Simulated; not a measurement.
## In2Pt, space group Fm-3m: a conversion between chain and input file, step by step

With the program's Python interface.

The cells in order, each with its output:

**Cell 1**
```python
from pathlib import Path

import dft as az
import numpy as np
```

**Cell 2**
```python
vectors = np.array([
    [0.0, 3.182, 3.182],
    [3.182, 0.0, 3.182],
    [3.182, 3.182, 0.0],
])
in2pt = (
    az.Lattice.of(vectors)
    .atom("In", [0.25, 0.25, 0.25])
    .atom("In", [0.75, 0.75, 0.75])
    .atom("Pt", [0.0, 0.0, 0.0])
)
```

**Cell 3**
```python
calculation = in2pt.calculation()
calculation = calculation.functional("pbesol")
calculation = calculation.kpoints(mesh=(6, 6, 6)).occupations(az.OccupationsMethod.COLD, width=0.1)
calculation = calculation.phonons("dfpt", mesh=2)
Path("written.yaml").write_text(calculation.to_yaml())
back = az.Calculation.from_yaml("written.yaml")
print(back.to_python())
print("same input:", back.to_yaml() == calculation.to_yaml())
```
Output:
```text
(
    az.Lattice.of(((0.0, 3.182, 3.182), (3.182, 0.0, 3.182), (3.182, 3.182, 0.0)))
    .atom("In", (0.25, 0.25, 0.25))
    .atom("In", (0.75, 0.75, 0.75))
    .atom("Pt", (0.0, 0.0, 0.0))
    .calculation()
    .kpoints(6, 6, 6)
    .functional("pbesol")
    .occupations(method="cold", width=0.1)
    .phonons(method="dfpt", mesh=(2, 2, 2))
)

same input: True
```

`written.yaml`, as written:
```yaml
crystal:
  lattice:
    - [0.0, 3.182, 3.182]
    - [3.182, 0.0, 3.182]
    - [3.182, 3.182, 0.0]
  atoms:
    - { symbol: In, position: [0.25, 0.25, 0.25] }
    - { symbol: In, position: [0.75, 0.75, 0.75] }
    - { symbol: Pt, position: [0.0, 0.0, 0.0] }
kpoints:
  mp_grid:
    grid: [6, 6, 6]
hamiltonian:
  xc: pbesol
scf:
  occupations:
    method: cold
    width: 0.1
phonons:
  method: dfpt
  qmesh: [2, 2, 2]
```

The input is only written out: it wasn't run, and its settings aren't tested.

The run behind this (3 atoms in its input) needed 0.5 s (wall time) on one thread of Arm Neoverse V1. The host was shared with other jobs. The program was a development build.
